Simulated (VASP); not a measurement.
# SnO2 (Cassiterite) (P4_2/mnm) in VASP: notebook, part 2 of 2

VASP 6.6.1. Earlier steps stand in the parts before.

## 5. Single point, LDA

INCAR

```
SYSTEM = SnO2
PREC = Accurate
ENCUT = 300
EDIFF = 1E-7
ISMEAR = 0
SIGMA = 0.05
LREAL = .False.
LASPH = .True.
NELM = 100
ALGO = Normal
ISIF = 2
LWAVE = .False.
LCHARG = .False.
GGA = CA
NBANDS = 35
ADDGRID = .False.
```

KPOINTS

```
Automatic mesh
0
Gamma
  4 4 6
  0 0 0
```

POSCAR

```
SnO2
1.0
    4.7380000000      0.0000000000      0.0000000000
    0.0000000000      4.7380000000      0.0000000000
    0.0000000000      0.0000000000      3.1865000000
Sn O
2 4
Direct
    0.5000000000      0.5000000000      0.5000000000
    0.0000000000      0.0000000000      0.0000000000
    0.8071000000      0.1929000000      0.5000000000
    0.6929000000      0.6929000000      0.0000000000
    0.1929000000      0.8071000000      0.5000000000
    0.3071000000      0.3071000000      0.0000000000
```

Potentials or basis: VASP PAW LDA potentials, release 64 (Sn_d, O).

On the command line:

```sh
> cat potpaw_LDA.64/Sn_d/POTCAR potpaw_LDA.64/O/POTCAR > POTCAR
> mpirun -np 1 vasp_std > vasp.out
```

OUTCAR:

```text
SYSTEM = SnO2
   PREC = Accurate
   ENCUT = 300
   EDIFF = 1E-7
   ISMEAR = 0
   LREAL = .False.
   LASPH = .True.
   NELM = 100
   ISIF = 2
   GGA = CA

 Found     24 irreducible k-points:

 Following reciprocal coordinates:
            Coordinates               Weight
  0.000000  0.000000  0.000000      1.000000
  0.250000  0.000000  0.000000      4.000000
  0.500000  0.000000  0.000000      2.000000
  0.250000  0.250000  0.000000      4.000000
  0.500000  0.250000  0.000000      4.000000
  0.500000  0.500000  0.000000      1.000000
   k-points           NKPTS =     24   k-points in BZ     NKDIM =     24   number of bands    NBANDS=     35
   number of dos      NEDOS =    301   number of ions     NIONS =      6
   total plane-waves  NPLWV =  14112
   dimension x,y,z NGX =    28 NGY =   28 NGZ =   18
   dimension x,y,z NGXF=    56 NGYF=   56 NGZF=   36
   ions per type =               2   4
   NGX,Y,Z   is equivalent  to a cutoff of   9.82,  9.82,  9.39 a.u.
   NGXF,Y,Z  is equivalent  to a cutoff of  19.65, 19.65, 18.78 a.u.
 SYSTEM =  SnO2
   PREC   = accura    normal or accurate (medium, high low for compatibility)
   ISTART =      0    job   : 0-new  1-cont  2-samecut
   ICHARG =      2    charge: 1-file 2-atom 10-const
   ISPIN  =      1    spin polarized calculation?
   LNONCOLLINEAR =      F non collinear calculations
   LSORBIT =      F    spin-orbit coupling
   LASPH  =      T    aspherical Exc in radial PAW
   ENCUT  =  300.0 eV  22.05 Ry    4.70 a.u.   6.69  6.69  4.50*2*pi/ulx,y,z
   NELM   =    100;   NELMIN=  2; NELMDL= -5     # of ELM steps
   EDIFF  = 0.1E-06   stopping-criterion for ELM
   LREAL  =      F    real-space projection
   EDIFFG = 0.1E-05   stopping-criterion for IOM
   NSW    =      0    number of steps for IOM
   IBRION =     -1    ionic relax: 0-MD 1-quasi-New 2-CG
   NFREE  =      0    steps in history (QN), initial steepest desc. (CG)
   ISIF   =      2    stress and relaxation
   ISYM   =      2    0-nonsym 1-usesym 2-fastsym
   POTIM  = 0.5000    time-step for ionic-motion
   TEBEG  =    0.0;   TEEND  =   0.0 temperature during run
   PSTRESS=    0.0 pullay stress
   NELECT =      52.0000    total number of electrons
   NUPDOWN=      -1.0000    fix difference up-down
   EMIN   =  10.00;   EMAX   =-10.00  energy-range for DOS
   EFERMI =   0.00;   METHOD = LEGACY
   ISMEAR =     0;   SIGMA  =   0.05  broadening in eV -4-tet -1-fermi 0-gaus
   EFERMI_NEDOS =   21; number of points for ismear=-14 and -15
   IALGO  =     38    algorithm
   IMIX   =      4    mixing-type and parameters
     AMIX     =   0.40;   BMIX     =  1.00
     AMIX_MAG =   1.60;   BMIX_MAG =  1.00
  volume/ion in A,a.u.               =      11.92        80.45
  Fermi-wavevector in a.u.,A,eV,Ry     =   1.472000  2.781677 29.480903  2.166785
  Thomas-Fermi vector in A             =   2.587068
   LORBIT       =      0    0 simple, 1 ext, 2 COOP (PROOUT), +10 PAW based schemes
   GGA     = CA    functional components
   LHFCALC =     F    Hartree Fock is set to
   AEXX    =    0.0000 exact exchange contribution
   IVDW    =     0    specifies the selected vdW correction
   LEPSILON=     F    determine dielectric tensor
   LRPA    =     F    only Hartree local field effects (RPA)
 non-spin polarized calculation
 Gauss-broadening in eV      SIGMA  =   0.05
  energy-cutoff  :      300.00
  volume of cell :       71.53
 maximum number of plane-waves:       876
 NGX is ok and might be reduce to    28
   NGX = 13   NGY = 13   NGZ =  9

 number of electron      51.9999998 magnetization

 Free energy of the ion-electron system (eV)
  ---------------------------------------------------
  ext. energy  EPLUGINS =         0.00000000
  ---------------------------------------------------
  free energy    TOTEN  =       -42.83944697 eV

  energy without entropy =      -42.83944697  energy(sigma->0) =      -42.83944697

 E-fermi :   6.2035     XC(G=0): -11.7984

 val. band max:        5.8911520220   @ k =   0.0000   0.0000   0.0000
 cond. band min:       6.9456223823   @ k =   0.0000   0.0000   0.0000
 fundamental gap:      1.0544703603
 Fermi energy:         6.2035146128

 k-point     1 :       0.0000    0.0000    0.0000
  band No.  band energies     occupation
      1     -15.1538      2.00000
      2     -14.3838      2.00000
      3     -14.0704      2.00000
      4     -14.0555      2.00000
      5     -14.0555      2.00000
      6     -13.9648      2.00000
[... 27 lines left out ...]
     34      17.7575      0.00000
     35      18.2552      0.00000
[... 159 lines left out ...]
      5     -14.0433      2.00000
      6     -14.0433      2.00000
[... 27 lines left out ...]
     34      17.9540      0.00000
     35      18.3871      0.00000

 [... further k-points ...]
[... 5 lines left out ...]
  --------------------------------------------------------------------------------------
  -------------------------------------------------------------------------------------
  Total      -19.2519267    -19.2519267    -17.8077546      0.0000000      0.0000000      0.0000000
  in kB     -431.2019800   -431.2019800   -398.8556133      0.0000000      0.0000000      0.0000000
  external PRESSURE =    -420.4198577 kB  Pullay stress =       0.0000000 kB

 VOLUME and BASIS-vectors are now :
 -----------------------------------------------------------------------------
  energy-cutoff  :      300.00
  volume of cell :       71.53
      direct lattice vectors                 reciprocal lattice vectors
     4.738000000  0.000000000  0.000000000     0.211059519  0.000000000  0.000000000
     0.000000000  4.738000000  0.000000000     0.000000000  0.211059519  0.000000000
     0.000000000  0.000000000  3.186500000     0.000000000  0.000000000  0.313823945

 POSITION                                       TOTAL-FORCE (eV/Angst)
 -----------------------------------------------------------------------------------
      2.36900      2.36900      1.59325         0.000000      0.000000      0.000000
      0.00000      0.00000      0.00000         0.000000      0.000000      0.000000
      3.82404      0.91396      1.59325        -0.034510      0.034510      0.000000
      3.28296      3.28296      0.00000         0.034510      0.034510      0.000000
      0.91396      3.82404      1.59325         0.034510     -0.034510      0.000000
      1.45504      1.45504      0.00000        -0.034510     -0.034510      0.000000
 -----------------------------------------------------------------------------------
    total drift:                                0.000000      0.000000      0.000000

  FREE ENERGIE OF THE ION-ELECTRON SYSTEM (eV)
  ---------------------------------------------------
  free  energy   TOTEN  =       -42.8394469686 eV

  energy  without entropy=      -42.8394469686  energy(sigma->0) =      -42.83944697
```

OSZICAR:

```text
N       E                     dE             d eps       ncg     rms          rms(c)
DAV:   1     0.473274653908E+03    0.47327E+03   -0.18606E+04  1884   0.168E+03
DAV:   2     0.208341473363E+02   -0.45244E+03   -0.42807E+03  1790   0.463E+02
DAV:   3    -0.452978527718E+02   -0.66132E+02   -0.65358E+02  1958   0.168E+02
DAV:   4    -0.478158079695E+02   -0.25180E+01   -0.25070E+01  2057   0.356E+01
DAV:   5    -0.478803743597E+02   -0.64566E-01   -0.64510E-01  2180   0.573E+00    0.142E+01
DAV:   6    -0.430658814161E+02    0.48145E+01   -0.10848E+01  2584   0.541E+01    0.660E+00
DAV:   7    -0.429557306679E+02    0.11015E+00   -0.13379E+00  1914   0.632E+00    0.334E+00
DAV:   8    -0.428496494964E+02    0.10608E+00   -0.17058E-01  2342   0.367E+00    0.578E-01
DAV:   9    -0.428393326764E+02    0.10317E-01   -0.20641E-02  2684   0.262E+00    0.138E-01
DAV:  10    -0.428394430336E+02   -0.11036E-03   -0.24587E-03  1924   0.318E-01    0.593E-02
DAV:  11    -0.428394474313E+02   -0.43977E-05   -0.12067E-04  2313   0.722E-02    0.192E-02
DAV:  12    -0.428394480531E+02   -0.62177E-06   -0.60376E-06  2448   0.293E-02    0.859E-03
DAV:  13    -0.428394469443E+02    0.11088E-05   -0.37316E-06  2582   0.315E-02    0.170E-03
DAV:  14    -0.428394469686E+02   -0.24243E-07   -0.52559E-07  2198   0.766E-03
   1 F= -.42839447E+02 E0= -.42839447E+02  d E =-.329922E-20
```

stdout:

```text
POSCAR found type information on POSCAR SnO
 POSCAR found :  2 types and       6 ions
 scaLAPACK will be used
 LDA part: xc-table for (Slater(with rela. corr.)+CA(PZ))
 , standard interpolation
 POSCAR, INCAR and KPOINTS ok, starting setup
 FFT: planning ... GRIDC
 FFT: planning ... GRID_SOFT
 FFT: planning ... GRID
 WAVECAR not read
 entering main loop
```

Wall time 30 s (1 thread of Intel Xeon Platinum 8488C (Sapphire Rapids), shared host); peak memory 0.13 GiB.

The run converged, but a check on its numbers failed (symmetry, net force, bounds or a known fault of this set-up), so they aren't taken as properties of the crystal.

Caveat: the cutoff lies under the usual one of these potentials, so the numbers hold a large basis-set error; the pressure on the cell as given is tens of GPa; spin-orbit coupling is left out, which moves the levels of the heavy elements.

## 6. Single point, LDA

Changes to INCAR since step 5:

```diff
@@ -2,3 +2,3 @@
 PREC = Accurate
-ENCUT = 300
+ENCUT = 400
 EDIFF = 1E-7
```

KPOINTS is that of step 5.

POSCAR is that of step 5.

Potentials or basis: VASP PAW LDA potentials, release 64 (Sn_d, O).

On the command line:

```sh
> cat potpaw_LDA.64/Sn_d/POTCAR potpaw_LDA.64/O/POTCAR > POTCAR
> mpirun -np 1 vasp_std > vasp.out
```

It took 40 s on 1 thread of Intel Xeon Platinum 8488C (Sapphire Rapids), shared host; peak memory 0.15 GiB.

The run converged, but some of its settings lie outside the range that counts as converged, so its numbers aren't taken as properties of the crystal.

What came out:

```
Free energy            : -42.3574 eV
Largest force          : 0.194 eV/Å
Band gap on the k mesh : 1.17 eV, direct
```

Caveat: the cutoff is under 1.25 times the usual one of these potentials, so pressure, stress and relaxed cells hold a basis-set (Pulay) error; spin-orbit coupling is left out, which moves the levels of the heavy elements.

## 7. For comparison

An earlier run on the cell as given: functional PBEsol; potentials or basis VASP PAW PBE potentials, release 64 (Sn_d, O); cutoff 520 eV; k mesh 6 × 6 × 8; occupations fermi-dirac, width 0.05 eV; no spin polarisation.

* Pressure: 5.4 GPa
* Largest force: 0.229 eV/Å
* Band gap on the k mesh: 1.18 eV, direct
